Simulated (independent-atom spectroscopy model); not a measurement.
GeBi₂O₅: microprobe k-ratios

Material: GeBi₂O₅, density 8.192 g/cm³ (from a cell in the Crystallography Open Database). k-ratios are calculated against notional pure-element standards by Monte Carlo with 8000 tracks; absorption is included, secondary fluorescence is not, and H to Be give no line. Absorption of lines under 1 keV comes from tables that are poor there, so their k-ratios are uncertain by tens of per cent; lines near an edge of the matrix are ill-defined too.

Beam 15 keV at normal incidence, take-off angle 40°.

```tsv
line	mass share (%)	k-ratio	k / mass fraction	escaping fraction	mean depth (nm)
Ge Lα	12.7	0.0855	0.67	0.45	230
Bi Mα	73.3	0.653	0.89	0.79	210
O Kα	14.0	0.0596	0.43	0.20	240
```

Run: 0.57 s of CPU time on 1 thread of Intel(R) Xeon(R) Processor @ 2.60GHz (shared host), peak memory 0.87 GiB. The time includes the standards where they had not yet been cached.
